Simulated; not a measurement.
# CaPd5: enthalpy against pressure

CaPd5, P6/mmm, a = 5.260 Å, c = 4.381 Å. The structure is a COD entry; whether it is the stable form wasn't checked. The program: PBEsol, PAW, 420 eV, Γ-centred 12×12×8 mesh on 6 atoms, Gaussian smearing 0.10 eV; no spin polarisation. Cell and atoms are relaxed at each pressure, and no other structure is tried, so the rows at high pressure may lie past a change of phase. y is the enthalpy over the state at zero pressure; there V0 = 17.496 Å³/atom. The pressures are the targets, met within 0.03 GPa.

| P (GPa) | y (eV/atom) |
| --- | --- |
| -1.0 | -0.1096 |
| 0.0 | 0.0000 |
| 1.0 | 0.1088 |
| 4.0 | 0.4307 |
| 12.0 | ? |
| 25.0 | 2.5409 |
| 50.0 | 4.8336 |
| 90.0 | 8.1956 |

Task: Fit y = c1 P + c2 P² + c3 P³ to the other rows, say what c1 and c2 mean, and predict the missing value.

Result: Least squares on the rows shown. y = 0.10792 P − 0.00027266 P² + 9.4806×10⁻⁷ P³. Since dH/dP = V, c1 is V0: 0.10792 eV/GPa × 160.2 = 17.289 Å³ against 17.496; c2 = −V0/(2B0) gives B0 = 198 GPa, where a Birch–Murnaghan fit to the volumes of the same runs (not shown) gives 137 GPa: a cubic over this range folds the higher terms into c2. At P = 12.0 the fit asked for gives 1.2574 eV/atom. The run gave 1.2608 eV/atom, so the fit is 0.0034 eV/atom too low, 0.041 % of the span of the series, against an rms of 0.0017 eV/atom on the fitted rows. With a term in P⁴ added, a fit to the same known rows predicts 1.2616 eV/atom, so most of the miss is curvature that the known rows already hold.

The mesh isn't the same in all rows (12×12×8, 12×12×10).

Cost: 8 of the runs behind this (inputs of 6 atoms) took 32 s to 2.6 min of wall time each (median 37 s), on one thread of AMD EPYC 9R45 (Zen 5) or Arm Neoverse V1. Among them: PBEsol cell relaxation, 2.6 min. Launch command: `dft run input.yaml --threads 1 --pin off --max-ram 2560MiB --backend cpu --events-out ev --progress --plain --runs-dir out`. The hosts were shared, so the times are rough. The program was a development build.
